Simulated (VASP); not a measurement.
# MgSe: 2 changes to a working input (RPA pressure from two volumes)

MgSe, Fm-3m (no. 225), 2 atoms in the cell. PBE, RPA total energies; PAW potentials Se_GW, Mg_GW (PBE set).

This input works:

INCAR.step1:
```
ISMEAR   = 0              # smearing method
SIGMA    = 0.05           # smearing width, eV
EDIFF    = 1E-8           # SCF threshold, eV
PREC     = Accurate       # precision mode
LASPH    = T              # aspherical terms in the spheres
LREAL    = F              # projectors in reciprocal space
LCHARG   = F              # write CHGCAR
ENCUT    = 250            # plane-wave cutoff, eV
GGA      = PE             # functional
LWAVE    = T              # write WAVECAR
ALGO     = Normal         # electronic algorithm
KPAR     = 4             
```

INCAR.step2, as INCAR.step1 but for:
```
- LWAVE = T
- ALGO = Normal
+ ALGO = Eigenval
+ NELM = 1
+ LWAVE = F
+ PRECFOCK = Normal
+ LHFCALC = T
+ AEXX = 1.0
+ ALDAC = 0.0
+ AGGAC = 0.0
+ HFRCUT = -1
```

INCAR.step3:
```
ISMEAR   = 0              # smearing method
SIGMA    = 0.05           # smearing width, eV
EDIFF    = 1E-8           # SCF threshold, eV
PREC     = Accurate       # precision mode
LASPH    = T              # aspherical terms in the spheres
LREAL    = F              # projectors in reciprocal space
LCHARG   = F              # write CHGCAR
ENCUT    = 250            # plane-wave cutoff, eV
GGA      = PE             # functional
ALGO     = ACFDT          # electronic algorithm
NOMEGA   = 12             # frequency points
LWAVE    = F              # write WAVECAR
PRECFOCK = Normal       
ESF_SPLINES= T             
```

KPOINTS.step1:
```
Automatic mesh
0
Gamma
  6 6 6
  0 0 0
```

KPOINTS.step3:
```
Automatic mesh
0
Gamma
  4 4 4
  0 0 0
```

POSCAR.step1:
```
MgSe
1.0
    0.0000000000      2.6979678146      2.6979678146
    2.6979678146      0.0000000000      2.6979678146
    2.6979678146      2.6979678146      0.0000000000
Se Mg
1 1
Direct
    0.5000000000      0.5000000000      0.5000000000
    0.0000000000      0.0000000000      0.0000000000
```

POSCAR.step4:
```
MgSe
1.0
    0.0000000000      2.7524869036      2.7524869036
    2.7524869036      0.0000000000      2.7524869036
    2.7524869036      2.7524869036      0.0000000000
Se Mg
1 1
Direct
    0.5000000000      0.5000000000      0.5000000000
    0.0000000000      0.0000000000      0.0000000000
```

Commands (each step's output is kept before the next begins):
```
cat potpaw_PBE.64/Se_GW/POTCAR potpaw_PBE.64/Mg_GW/POTCAR > POTCAR
cp INCAR.step1 INCAR
cp KPOINTS.step1 KPOINTS
cp POSCAR.step1 POSCAR
mpirun -np 4 vasp_std > vasp.out
cp INCAR.step2 INCAR
mpirun -np 4 vasp_std > vasp.out
rm WAVECAR CHG
cp INCAR.step3 INCAR
cp KPOINTS.step3 KPOINTS
mpirun -np 4 vasp_std > vasp.out
rm WAVECAR CHG
cp INCAR.step1 INCAR
cp KPOINTS.step1 KPOINTS
cp POSCAR.step4 POSCAR
mpirun -np 4 vasp_std > vasp.out
cp INCAR.step2 INCAR
mpirun -np 4 vasp_std > vasp.out
rm WAVECAR CHG
cp INCAR.step3 INCAR
cp KPOINTS.step3 KPOINTS
mpirun -np 4 vasp_std > vasp.out
```

Change A:

```
(steps 3 and 6)
+ NBANDS = 32
```

Change B:

```
(steps 3 and 6)
- NOMEGA = 12
+ NOMEGA = 2
```

How does each of the changed runs end?

## Answer

- A: The run ends normally, but its results are wrong: RPA pressure -38.48 in place of 0.98 GPa. NBANDS typed in the all-in-one step, so no ground state is computed first.
- B: The run ends normally, but its results are wrong: RPA pressure -8.23 in place of 0.98 GPa. Far too few frequency points.

The working inputs serve as the yardstick here. Their own meshes and cutoffs needn't be converged.

Cost: 4 timed runs behind this (inputs of 2 atoms) took 49 s to 81 min of wall time each, on 4 MPI ranks of AMD EPYC 7R13 (Zen 3). For example: PBE relaxation, 81 min. The hosts were shared with other jobs, which can slow a run.
